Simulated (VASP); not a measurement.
TaSe2: single point with LMBJ

Crystal: TaSe2.

```
Ta Se
1.0
     3.50985    0.00000    0.00000
    -1.75492    3.03962    0.00000
     0.00000    0.00000    6.59960
Ta Se
1 2
Direct
  0.00000 0.00000 0.00000
  0.33333 0.66667 0.24661
  0.66667 0.33333 0.75339
```

The cell is a database's computed one.

```yaml
Program: VASP 6.6.1
Task: single point
Functional: LMBJ
Potentials_or_basis: VASP PAW PBE potentials, release 64 (Ta_pv, Se)
Cutoff: 520 eV
k_mesh: 7 × 7 × 3
Occupations: tetrahedron
Spin: spin-orbit coupling, no magnetisation
```

```json
{
  "Valence electrons inside the program's atomic spheres": "Ta 8.63; Se 4.20"
}
```

Wall time 14 min on 1 thread of Intel(R) Xeon(R) Platinum 8375C CPU @ 2.90GHz (Ice Lake) (shared host), peak memory 0.47 GiB.
